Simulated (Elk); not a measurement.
## GaN under changes of volume

One of the cells (9.735 Å³/atom); the others are scaled copies at fixed shape and fractional positions:

```
Ga N
1.0
     0.00000    2.13524    2.13524
     2.13524    0.00000    2.13524
     2.13524    2.13524    0.00000
Ga N
1 1
Direct
  0.00000 0.00000 0.00000
  0.50000 0.50000 0.50000
```

Measurements of this composition are mostly on another form, of space group No. 186.

* Program: Elk 11.2.3 (patched build)
* Functional: PBEsol
* Potentials or basis: APW+lo converged
* rgkmax: 10
* k mesh: 11 × 11 × 11
* Occupations: fermi-dirac, width 0.05 eV
* Spin: no spin polarisation

```tsv
volume (Å³/atom)	energy over the lowest point (meV/atom)	gap on the mesh (eV)
9.151	?	?
9.346	0.00	0.72
9.540	1.34	0.60
9.735	8.06	0.47
9.930	19.57	0.36
10.124	35.34	0.24
10.319	54.86	0.14
```

Task: What does the run at 9.151 Å³/atom give?

Result: Energy over the lowest point 4.69 meV/atom; gap on the mesh 0.86 eV.

Worked out: A Birch-Murnaghan fit of order 3 (a polynomial in V^(-2/3)) to the other rows has its minimum at 9.40 Å³/atom with B0 = V·E''(V) = 234 GPa and B' = 4.8. It gives 4.77 meV/atom at 9.151 Å³/atom, against the run's 4.69. A straight line through the other rows of the gap, of slope -5.9 eV per unit of ln V, extrapolates to 0.84 eV, against the run's 0.86.

Energies are extrapolated to zero smearing.

Caveats: an odd mesh through Γ misses points on the zone boundary, where band edges often lie; some core charge leaks from the spheres. Spin-orbit coupling on Ga is left out.

Time and hardware: 7 timed runs behind this (PBEsol equation of state; inputs of 2 atoms) needed 42 to 54 s of wall time each (median 48 s), on 2 threads of Arm Neoverse V2. Launch command: `OMP_NUM_THREADS=2 elk`. The hosts were shared with other jobs.
